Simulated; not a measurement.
# Fixed-spin-moment curve of MnRh

Wanted: the fixed-spin-moment curve of MnRh at one geometry. We look at MnRh: the deposited crystal structure (space group P4/mmm), with 2 atoms per cell. Source: COD entry 1538826, which need not be the ambient phase.

Method: DFT PBE, PAW, plane waves, scalar-relativistic.

### 1 Starting point

Symmetry: P4/mmm, No. 123, tetragonal system. The conventional cell has a = 2.779 Å, b = 2.779 Å, c = 3.560 Å, α = 90.00°, β = 90.00°, γ = 90.00°. Mn (site symmetry 4/mmm) has 8 Rh at 2.65 Å and 4 Mn at 2.78 Å as nearest neighbours. Around Rh (site symmetry 4/mmm) lie 8 Mn at 2.65 Å and 4 Rh at 2.78 Å.

Coordinates:

```cif
data_structure
_symmetry_space_group_name_H-M 'P4/mmm'
_symmetry_Int_Tables_number 123
_cell_length_a 2.7789
_cell_length_b 2.7789
_cell_length_c 3.5600
_cell_angle_alpha 90.000
_cell_angle_beta 90.000
_cell_angle_gamma 90.000
_cell_volume 27.49
loop_
_atom_site_label
_atom_site_type_symbol
_atom_site_symmetry_multiplicity
_atom_site_Wyckoff_symbol
_atom_site_fract_x
_atom_site_fract_y
_atom_site_fract_z
_atom_site_occupancy
Mn1 Mn 1 a 0.00000 0.00000 0.00000 1
Rh1 Rh 1 d 0.50000 0.50000 0.50000 1
```

Atoms are counted from 1 in the order of input.yaml (Rh2 and so on).

In a fixed run the two spins have Fermi levels of their own, and the moment is shared at the start among the d and f atoms with one sign. No search for lower states follows.

Site moments are integrals over atomic spheres and don't add up to the total.

### 2 Parallel moments, free total moment

The input, input.yaml:

```yaml
crystal:
  lattice:
    - [2.77892965, 0.0, 0.0]
    - [0.0, 2.77892965, 0.0]
    - [0.0, 0.0, 3.56]
  atoms:
    - { symbol: Mn, position: [0.0, 0.0, 0.0], spin: 4.5 }
    - { symbol: Rh, position: [0.5, 0.5, 0.5], spin: 1.0 }
magnetization:
  spin_polarized: true
hamiltonian:
  xc: pbe
  pseudopotentials: { kind: paw }
basis:
  ecutwfc: 420
kpoints:
  mp_grid: { grid: [10, 10, 8] }
scf:
  occupations: { method: fermi_dirac, width: 0.1 }
  lower_state_search: "off"
output:
  forces: true
  stress: true
```

Launch:

```sh
> dft run input.yaml --threads 2 --pin off --max-ram 5120MiB --backend cpu --events-out ev --progress --plain --runs-dir out
```

The log of the run, shortened:

```text
[...]
Pseudopotentials: kind: paw
Pseudopotential: Mn, paw, valence charge 15, recommended cutoff 420 eV (normal), Mn.paw
Pseudopotential: Rh, paw, valence charge 17, recommended cutoff 420 eV (normal), Rh.paw
Functional definition: PBE
[...]
Crystal: 2 atoms, lattice volume = 27.492 Å³
Basis set: ecut = 420 eV, 543 PW (Γ), exchange–correlation on 40×40×48 points (8 copies of the dense FFT grid, shifted against one another)
Bands: 23, of which v1, the nominal top of the filled ones, is band 16 counted from 1 (15 counted from 0)
Symmetry: 16 space group operations
Space group: P4/mmm (ITA 123), of the structure as read, at distance tolerance 3.0e-5 Å
Magnetic group: BNS 123.339 (UNI 999), of the structure as read, at distance tolerance 3.0e-5 Å
k-points: 105 of 800
[...]
Starting moments: Σ|m| = 5.5 μB on 2 of 2 sites
[...]
SCF iter   1: F=—  HF=-10302.571830 eV  |F-HF|=—  |Δ(HF+E_count)|=         —  Δρ=1.46e-1 (↑1.13e-1 ↓1.46e-1)  dr2=1.52e1  dr2_m=1.97e0  M=3.536 μB ∫|m|=3.556 μB  β_m=0.30  ethr=3.10e-3  ⟨swp⟩=4.7  Hψ=18003  notcnv=0
[...]
spin-set hold released at iteration 8 (site moments contracting): the magnetisation degrees of freedom join the quasi-Newton model from the next iteration; the mixer history was flushed
[...]
SCF iter  16: F=-10301.893906 eV  HF=-10301.893906 eV  |F-HF|=6.11e-8  |Δ(HF+E_count)|=   3.61e-7  Δρ=1.43e-5 (↑1.43e-5 ↓1.08e-5)  dr2=9.82e-8  dr2_m=1.67e-8  M=3.354 μB ∫|m|=3.508 μB  ethr=3.13e-10  ⟨swp⟩=4.0  Hψ=15497  notcnv=0
[...]
SCF converged after 16 iterations
Magnetization: 3.3538 μB (17.6769 up, 14.3231 down)
Absolute magnetization: 3.5047 μB (∫|ρ↑−ρ↓|, with the PAW one-centre terms)
Spin contamination: 0.1862 ħ² per cell (⟨S²⟩ above its minimum at these occupations)
Per-site moments (μB) at R_I (Å): [(3.2032145490019945, 1.0936793994934704), (0.08117451180440183, 1.0936793994934704)]
Free energy (F): -10301.893906 eV
[...]
E sigma→0 (E₀):  -10301.851475 eV
Entropy (-TS):   -0.084863 eV (-42.431 meV/atom)
Fermi energy:    18.963749 eV
[...]
--- Forces (eV/Å), atoms counted from 1 ---
  atom   1  Mn    -0.00000000    -0.00000000     0.00000000
  atom   2  Rh     0.00000000     0.00000000     0.00000000
[...]
--- Stress (GPa, compression-positive) ---
        2.623635       0.000000       0.000000
        0.000000       2.623635       0.000000
        0.000000       0.000000      -4.173650
  P = ⅓ Tr σ = 0.3579 GPa (3.579 kbar)
```

It took 3.6 s on 2 threads of Intel Xeon Platinum 8488C (Sapphire Rapids), shared host; peak memory 0.44 GiB.

Site moments Mn1 3.20, Rh2 0.08 μB, total 3.35 μB.

### 3 Total moment fixed at 0.0 μB

input.yaml, as its differences from that of step 2:

```diff
@@ -6,6 +6,8 @@
   atoms:
-    - { symbol: Mn, position: [0.0, 0.0, 0.0], spin: 4.5 }
-    - { symbol: Rh, position: [0.5, 0.5, 0.5], spin: 1.0 }
+    - { symbol: Mn, position: [0.0, 0.0, 0.0] }
+    - { symbol: Rh, position: [0.5, 0.5, 0.5] }
 magnetization:
   spin_polarized: true
+  initial_magnetization: 0.0
+  spin_locking: { lock_magnetization: hard }
 hamiltonian:
@@ -20,2 +22,3 @@
   lower_state_search: "off"
+  max_iter: 150
 output:
```

Launch:

```sh
> dft run input.yaml --threads 2 --pin off --max-ram 5120MiB --backend cpu --events-out ev --progress --plain --runs-dir out
```

The log of the run, shortened:

```text
Warning: output.stress: scf.convergence.dr2_threshold = 1e-7 eV (the SCF's general default) is looser than the 2e-10 eV advised for a printed stress (1e-10 eV for each atom of the cell: 2). What an SCF threshold leaves in a stress goes as its square root, and in the free energy as the [...]
[... 11 lines as in an earlier run ...]
Bands: 20, of which v1, the nominal top of the filled ones, is band 16 counted from 1 (15 counted from 0)
[... 8 lines as in an earlier run ...]
[...]
[... 2 lines as in an earlier run ...]
SCF iter   1: F=—  HF=-10316.986624 eV  |F-HF|=—  |Δ(HF+E_count)|=         —  Δρ=3.68e-1 (↑3.68e-1 ↓3.68e-1)  dr2=2.11e2  dr2_m=0.00e0  M=0.000 μB ∫|m|=0.000 μB  β_m=0.30  ethr=3.10e-3  ⟨swp⟩=4.3  Hψ=7841  notcnv=0
[...]
SCF iter  13: F=-10301.453963 eV  HF=-10301.453963 eV  |F-HF|=5.30e-9  |Δ(HF+E_count)|=   1.57e-9  Δρ=2.05e-6 (↑2.05e-6 ↓2.05e-6)  dr2=5.76e-9  dr2_m=0.00e0  M=0.000 μB ∫|m|=0.000 μB  ethr=6.34e-11  ⟨swp⟩=2.0  Hψ=7025  notcnv=0
[...]
SCF converged after 13 iterations
Stability checked in part: among states of this total moment the steps that led to this state did not find it unstable. No probe was made; neither looks for a lower state of another moment (fixed_total_moment; see scf.lower_state_search)
an eigenvalue changed by more than its tolerance at an iteration that met the thresholds in force, so the SCF went on 1 time: the last check found none over its tolerance
Magnetization: 0.0000 μB (16.0000 up, 16.0000 down)
Absolute magnetization: 0.0000 μB (∫|ρ↑−ρ↓|)
Spin contamination: 0.0000 ħ² per cell (⟨S²⟩ above its minimum at these occupations)
Per-site moments (μB) at R_I (Å): [(0.0, 1.0936793994934704), (0.0, 1.0936793994934704)]
Free energy (F): -10301.453963 eV
[...]
E sigma→0 (E₀):  -10301.385669 eV
Entropy (-TS):   -0.136588 eV (-68.294 meV/atom)
Fermi energy:    18.785825 (↑ 18.785825, ↓ 18.785825) eV
[...]
--- Forces (eV/Å), atoms counted from 1 ---
  atom   1  Mn    -0.00000000     0.00000000     0.00000000
  atom   2  Rh     0.00000000     0.00000000     0.00000000
[...]
--- Stress (GPa, compression-positive) ---
      -24.855067       0.000000       0.000000
        0.000000     -24.855067       0.000000
        0.000000       0.000000      -9.320328
  P = ⅓ Tr σ = -19.6768 GPa (-196.768 kbar)
```

Run time: 2.2 s. Hardware: 2 threads of Intel Xeon Platinum 8488C (Sapphire Rapids), shared host; peak memory 0.45 GiB.

Site moments Mn1 0.00, Rh2 0.00 μB, total 0.00 μB; the free energy is 440 meV per cell above that of step 2.

### 4 Total moment fixed at 1.36 μB

input.yaml, as its differences from that of step 3:

```diff
@@ -6,7 +6,7 @@
   atoms:
-    - { symbol: Mn, position: [0.0, 0.0, 0.0] }
-    - { symbol: Rh, position: [0.5, 0.5, 0.5] }
+    - { symbol: Mn, position: [0.0, 0.0, 0.0], spin: 1.113 }
+    - { symbol: Rh, position: [0.5, 0.5, 0.5], spin: 0.247 }
 magnetization:
   spin_polarized: true
-  initial_magnetization: 0.0
+  initial_magnetization: 1.36
   spin_locking: { lock_magnetization: hard }
```

Launch:

```sh
> dft run input.yaml --threads 2 --pin off --max-ram 5120MiB --backend cpu --events-out ev --progress --plain --runs-dir out
```

The log of the run, shortened:

```text
[... 12 lines as in an earlier run ...]
Bands: 21, of which v1, the nominal top of the filled ones, is band 16 counted from 1 (15 counted from 0)
[... 10 lines as in an earlier run ...]
Starting moments: Σ|m| = 1.36 μB on 2 of 2 sites
[... 2 lines as in an earlier run ...]
SCF iter   1: F=—  HF=-10303.855999 eV  |F-HF|=—  |Δ(HF+E_count)|=         —  Δρ=1.45e-1 (↑1.45e-1 ↓1.43e-1)  dr2=3.55e1  dr2_m=2.68e-2  M=1.360 μB ∫|m|=1.364 μB  β_m=0.30  ethr=3.10e-3  ⟨swp⟩=4.1  Hψ=16174  notcnv=0
[...]
SCF iter  15: F=-10301.659797 eV  HF=-10301.659797 eV  |F-HF|=9.50e-10  |Δ(HF+E_count)|=   2.66e-9  Δρ=4.88e-6 (↑2.90e-6 ↓4.88e-6)  dr2=3.78e-9  dr2_m=2.21e-9  M=1.360 μB ∫|m|=1.836 μB  ethr=3.13e-10  ⟨swp⟩=2.8  Hψ=14095  notcnv=0
[...]
SCF converged after 15 iterations
[... 1 line as in an earlier run ...]
Magnetization: 1.3600 μB (16.6800 up, 15.3200 down)
Absolute magnetization: 1.8348 μB (∫|ρ↑−ρ↓|, with the PAW one-centre terms)
Spin contamination: 0.1509 ħ² per cell (⟨S²⟩ above its minimum at these occupations)
Per-site moments (μB) at R_I (Å): [(1.5541517295778753, 1.0936793994934704), (-0.18469566485512465, 1.0936793994934704)]
Free energy (F): -10301.659797 eV
[...]
E sigma→0 (E₀):  -10301.615158 eV
Entropy (-TS):   -0.089279 eV (-44.640 meV/atom)
Fermi energy:    18.809228 (↑ 18.655365, ↓ 18.963092) eV
[... 15 lines left out: energy terms ...]
--- Forces (eV/Å), atoms counted from 1 ---
  atom   1  Mn    -0.00000000     0.00000000     0.00000000
  atom   2  Rh     0.00000000    -0.00000000     0.00000000
[...]
--- Stress (GPa, compression-positive) ---
      -19.984119       0.000000       0.000000
        0.000000     -19.984119       0.000000
        0.000000       0.000000      -5.962756
  P = ⅓ Tr σ = -15.3103 GPa (-153.103 kbar)
```

Run time: 3.2 s. Hardware: 2 threads of Intel Xeon Platinum 8488C (Sapphire Rapids), shared host; peak memory 0.44 GiB.

Site moments Mn1 1.55, Rh2 -0.18 μB, total 1.36 μB; the free energy is 234 meV per cell above that of step 2.

### 5 Total moment fixed at 2.72 μB

input.yaml, as its differences from that of step 4:

```diff
@@ -6,7 +6,7 @@
   atoms:
-    - { symbol: Mn, position: [0.0, 0.0, 0.0], spin: 1.113 }
-    - { symbol: Rh, position: [0.5, 0.5, 0.5], spin: 0.247 }
+    - { symbol: Mn, position: [0.0, 0.0, 0.0], spin: 2.225 }
+    - { symbol: Rh, position: [0.5, 0.5, 0.5], spin: 0.495 }
 magnetization:
   spin_polarized: true
-  initial_magnetization: 1.36
+  initial_magnetization: 2.72
   spin_locking: { lock_magnetization: hard }
```

Launch:

```sh
> dft run input.yaml --threads 2 --pin off --max-ram 5120MiB --backend cpu --events-out ev --progress --plain --runs-dir out
```

The log of the run, shortened:

```text
[... 12 lines as in an earlier run ...]
Bands: 22, of which v1, the nominal top of the filled ones, is band 16 counted from 1 (15 counted from 0)
[... 10 lines as in an earlier run ...]
Starting moments: Σ|m| = 2.72 μB on 2 of 2 sites
[... 2 lines as in an earlier run ...]
SCF iter   1: F=—  HF=-10303.577649 eV  |F-HF|=—  |Δ(HF+E_count)|=         —  Δρ=1.27e-1 (↑1.27e-1 ↓1.27e-1)  dr2=2.69e1  dr2_m=6.53e-2  M=2.720 μB ∫|m|=2.722 μB  β_m=0.30  ethr=3.10e-3  ⟨swp⟩=4.3  Hψ=16929  notcnv=0
[...]
SCF iter  14: F=-10301.847043 eV  HF=-10301.847043 eV  |F-HF|=8.48e-9  |Δ(HF+E_count)|=   1.22e-8  Δρ=2.95e-6 (↑2.95e-6 ↓2.36e-6)  dr2=9.37e-9  dr2_m=1.19e-10  M=2.720 μB ∫|m|=3.095 μB  ethr=3.13e-10  ⟨swp⟩=3.0  Hψ=11962  notcnv=0
[...]
SCF converged after 14 iterations
[... 1 line as in an earlier run ...]
Magnetization: 2.7200 μB (17.3600 up, 14.6400 down)
Absolute magnetization: 3.0933 μB (∫|ρ↑−ρ↓|, with the PAW one-centre terms)
Spin contamination: 0.2093 ħ² per cell (⟨S²⟩ above its minimum at these occupations)
Per-site moments (μB) at R_I (Å): [(2.796344480767449, 1.0936793994934704), (-0.09853388687022714, 1.0936793994934704)]
Free energy (F): -10301.847043 eV
[...]
E sigma→0 (E₀):  -10301.800226 eV
Entropy (-TS):   -0.093633 eV (-46.817 meV/atom)
Fermi energy:    18.937320 (↑ 18.803742, ↓ 19.070898) eV
[... 15 lines left out: energy terms ...]
--- Forces (eV/Å), atoms counted from 1 ---
  atom   1  Mn     0.00000000     0.00000000     0.00000000
  atom   2  Rh     0.00000000     0.00000000     0.00000000
[...]
--- Stress (GPa, compression-positive) ---
       -4.758629       0.000000       0.000000
        0.000000      -4.758629       0.000000
        0.000000       0.000000      -4.846076
  P = ⅓ Tr σ = -4.7878 GPa (-47.878 kbar)
```

Run time: 3.1 s. Hardware: 2 threads of Intel Xeon Platinum 8488C (Sapphire Rapids), shared host; peak memory 0.44 GiB.

Moments: Mn1 2.80, Rh2 -0.10 μB; total 2.72 μB per cell; the free energy is 47 meV per cell above that of step 2.

### 6 Total moment fixed at 4.08 μB

input.yaml, as its differences from that of step 5:

```diff
@@ -6,7 +6,7 @@
   atoms:
-    - { symbol: Mn, position: [0.0, 0.0, 0.0], spin: 2.225 }
-    - { symbol: Rh, position: [0.5, 0.5, 0.5], spin: 0.495 }
+    - { symbol: Mn, position: [0.0, 0.0, 0.0], spin: 3.338 }
+    - { symbol: Rh, position: [0.5, 0.5, 0.5], spin: 0.742 }
 magnetization:
   spin_polarized: true
-  initial_magnetization: 2.72
+  initial_magnetization: 4.08
   spin_locking: { lock_magnetization: hard }
```

Launch:

```sh
> dft run input.yaml --threads 2 --pin off --max-ram 5120MiB --backend cpu --events-out ev --progress --plain --runs-dir out
```

The log of the run, shortened:

```text
[... 23 lines as in an earlier run ...]
Starting moments: Σ|m| = 4.08 μB on 2 of 2 sites
[... 2 lines as in an earlier run ...]
SCF iter   1: F=—  HF=-10302.973798 eV  |F-HF|=—  |Δ(HF+E_count)|=         —  Δρ=1.17e-1 (↑8.98e-2 ↓1.17e-1)  dr2=1.72e1  dr2_m=1.20e-1  M=4.080 μB ∫|m|=4.081 μB  β_m=0.30  ethr=3.10e-3  ⟨swp⟩=4.7  Hψ=17957  notcnv=0
[...]
SCF iter  12: F=-10301.822333 eV  HF=-10301.822333 eV  |F-HF|=7.28e-12  |Δ(HF+E_count)|=   2.48e-9  Δρ=6.00e-7 (↑6.00e-7 ↓5.86e-7)  dr2=3.97e-11  dr2_m=7.31e-11  M=4.080 μB ∫|m|=4.111 μB  ethr=8.61e-11  ⟨swp⟩=2.0  Hψ=13166  notcnv=0
[...]
SCF converged after 12 iterations
[... 1 line as in an earlier run ...]
an eigenvalue changed by more than its tolerance at an iteration that met the thresholds in force, so the SCF went on 1 time: the last check found none over its tolerance
Magnetization: 4.0800 μB (18.0400 up, 13.9600 down)
Absolute magnetization: 4.1107 μB (∫|ρ↑−ρ↓|, with the PAW one-centre terms)
Spin contamination: 0.1178 ħ² per cell (⟨S²⟩ above its minimum at these occupations)
Per-site moments (μB) at R_I (Å): [(3.5253542118170427, 1.0936793994934704), (0.4036866113910209, 1.0936793994934704)]
Free energy (F): -10301.822333 eV
[...]
E sigma→0 (E₀):  -10301.782066 eV
Entropy (-TS):   -0.080535 eV (-40.267 meV/atom)
Fermi energy:    18.950151 (↑ 19.156449, ↓ 18.743853) eV
[... 15 lines left out: energy terms ...]
--- Forces (eV/Å), atoms counted from 1 ---
  atom   1  Mn    -0.00000000     0.00000000     0.00000000
  atom   2  Rh     0.00000000     0.00000000     0.00000000
[...]
--- Stress (GPa, compression-positive) ---
       10.280418       0.000000       0.000000
        0.000000      10.280418       0.000000
        0.000000       0.000000      -2.840092
  P = ⅓ Tr σ = 5.9069 GPa (59.069 kbar)
```

Run time: 3.3 s. Hardware: 2 threads of Intel Xeon Platinum 8488C (Sapphire Rapids), shared host; peak memory 0.44 GiB.

Site moments Mn1 3.53, Rh2 0.40 μB, total 4.08 μB; the free energy is 72 meV per cell above that of step 2.

### 7 Total moment fixed at 5.43 μB

input.yaml, as its differences from that of step 6:

```diff
@@ -6,7 +6,7 @@
   atoms:
-    - { symbol: Mn, position: [0.0, 0.0, 0.0], spin: 3.338 }
-    - { symbol: Rh, position: [0.5, 0.5, 0.5], spin: 0.742 }
+    - { symbol: Mn, position: [0.0, 0.0, 0.0], spin: 4.443 }
+    - { symbol: Rh, position: [0.5, 0.5, 0.5], spin: 0.987 }
 magnetization:
   spin_polarized: true
-  initial_magnetization: 4.08
+  initial_magnetization: 5.43
   spin_locking: { lock_magnetization: hard }
```

Launch:

```sh
> dft run input.yaml --threads 2 --pin off --max-ram 5120MiB --backend cpu --events-out ev --progress --plain --runs-dir out
```

The log of the run, shortened:

```text
[... 23 lines as in an earlier run ...]
Starting moments: Σ|m| = 5.43 μB on 2 of 2 sites
[... 2 lines as in an earlier run ...]
SCF iter   1: F=—  HF=-10301.905668 eV  |F-HF|=—  |Δ(HF+E_count)|=         —  Δρ=1.23e-1 (↑4.93e-2 ↓1.23e-1)  dr2=1.04e1  dr2_m=5.35e-1  M=5.430 μB ∫|m|=5.430 μB  β_m=0.30  ethr=3.10e-3  ⟨swp⟩=4.7  Hψ=18003  notcnv=0
[...]
SCF iter  10: F=-10301.220438 eV  HF=-10301.220438 eV  |F-HF|=7.36e-9  |Δ(HF+E_count)|=   1.75e-8  Δρ=5.94e-6 (↑3.84e-6 ↓5.94e-6)  dr2=1.06e-8  dr2_m=4.87e-9  M=5.430 μB ∫|m|=5.431 μB  ethr=2.80e-10  ⟨swp⟩=2.7  Hψ=14517  notcnv=0
[...]
SCF converged after 10 iterations
[... 1 line as in an earlier run ...]
an eigenvalue changed by more than its tolerance at an iteration that met the thresholds in force, so the SCF went on 1 time: the last check found none over its tolerance
Magnetization: 5.4300 μB (18.7150 up, 13.2850 down)
Absolute magnetization: 5.4312 μB (∫|ρ↑−ρ↓|, with the PAW one-centre terms)
Spin contamination: 0.0201 ħ² per cell (⟨S²⟩ above its minimum at these occupations)
Per-site moments (μB) at R_I (Å): [(3.948127540851124, 1.0936793994934704), (1.1381415532244055, 1.0936793994934704)]
Free energy (F): -10301.220438 eV
[...]
E sigma→0 (E₀):  -10301.197983 eV
Entropy (-TS):   -0.044909 eV (-22.455 meV/atom)
Fermi energy:    19.150633 (↑ 19.957490, ↓ 18.343776) eV
[... 15 lines left out: energy terms ...]
--- Forces (eV/Å), atoms counted from 1 ---
  atom   1  Mn    -0.00000000     0.00000000     0.00000000
  atom   2  Rh     0.00000000     0.00000000     0.00000000
[...]
--- Stress (GPa, compression-positive) ---
       21.798898       0.000000       0.000000
        0.000000      21.798898       0.000000
        0.000000       0.000000      12.570803
  P = ⅓ Tr σ = 18.7229 GPa (187.229 kbar)
```

It took 3 s on 2 threads of Intel Xeon Platinum 8488C (Sapphire Rapids), shared host; peak memory 0.44 GiB.

Moments: Mn1 3.95, Rh2 1.14 μB; total 5.43 μB per cell; the free energy is 673 meV per cell above that of step 2.

### 8 Total moment fixed at 0.68 μB

input.yaml, as its differences from that of step 7:

```diff
@@ -6,7 +6,7 @@
   atoms:
-    - { symbol: Mn, position: [0.0, 0.0, 0.0], spin: 4.443 }
-    - { symbol: Rh, position: [0.5, 0.5, 0.5], spin: 0.987 }
+    - { symbol: Mn, position: [0.0, 0.0, 0.0], spin: 0.556 }
+    - { symbol: Rh, position: [0.5, 0.5, 0.5], spin: 0.124 }
 magnetization:
   spin_polarized: true
-  initial_magnetization: 5.43
+  initial_magnetization: 0.68
   spin_locking: { lock_magnetization: hard }
```

Launch:

```sh
> dft run input.yaml --threads 2 --pin off --max-ram 5120MiB --backend cpu --events-out ev --progress --plain --runs-dir out
```

The log of the run, shortened:

```text
[... 23 lines as in an earlier run ...]
Starting moments: Σ|m| = 0.68 μB on 2 of 2 sites
[... 2 lines as in an earlier run ...]
SCF iter   1: F=—  HF=-10303.935561 eV  |F-HF|=—  |Δ(HF+E_count)|=         —  Δρ=1.49e-1 (↑1.46e-1 ↓1.49e-1)  dr2=3.73e1  dr2_m=7.33e-3  M=0.680 μB ∫|m|=0.682 μB  β_m=0.30  ethr=3.10e-3  ⟨swp⟩=4.1  Hψ=16160  notcnv=0
[...]
SCF iter  16: F=-10301.541244 eV  HF=-10301.541244 eV  |F-HF|=2.97e-8  |Δ(HF+E_count)|=   2.53e-8  Δρ=6.35e-6 (↑6.02e-6 ↓6.35e-6)  dr2=3.27e-8  dr2_m=1.39e-9  M=0.680 μB ∫|m|=1.143 μB  ethr=2.67e-10  ⟨swp⟩=2.2  Hψ=13323  notcnv=0
[...]
SCF converged after 16 iterations
[... 1 line as in an earlier run ...]
Magnetization: 0.6800 μB (16.3400 up, 15.6600 down)
Absolute magnetization: 1.1410 μB (∫|ρ↑−ρ↓|, with the PAW one-centre terms)
Spin contamination: 0.1928 ħ² per cell (⟨S²⟩ above its minimum at these occupations)
Per-site moments (μB) at R_I (Å): [(0.8865038651590439, 1.0936793994934704), (-0.19466904717507325, 1.0936793994934704)]
Free energy (F): -10301.541244 eV
[...]
E sigma→0 (E₀):  -10301.489809 eV
Entropy (-TS):   -0.102869 eV (-51.435 meV/atom)
Fermi energy:    18.804076 (↑ 18.621183, ↓ 18.986970) eV
[... 15 lines left out: energy terms ...]
--- Forces (eV/Å), atoms counted from 1 ---
  atom   1  Mn    -0.00000000     0.00000000     0.00000000
  atom   2  Rh     0.00000000     0.00000000     0.00000000
[...]
--- Stress (GPa, compression-positive) ---
      -22.861769       0.000000       0.000000
        0.000000     -22.861769       0.000000
        0.000000       0.000000      -7.535434
  P = ⅓ Tr σ = -17.7530 GPa (-177.530 kbar)
```

It took 3.6 s on 2 threads of Intel Xeon Platinum 8488C (Sapphire Rapids), shared host; peak memory 0.44 GiB.

Moments: Mn1 0.89, Rh2 -0.19 μB; total 0.68 μB per cell; the free energy is 353 meV per cell above that of step 2.

(Continued in part 2 of 2.)
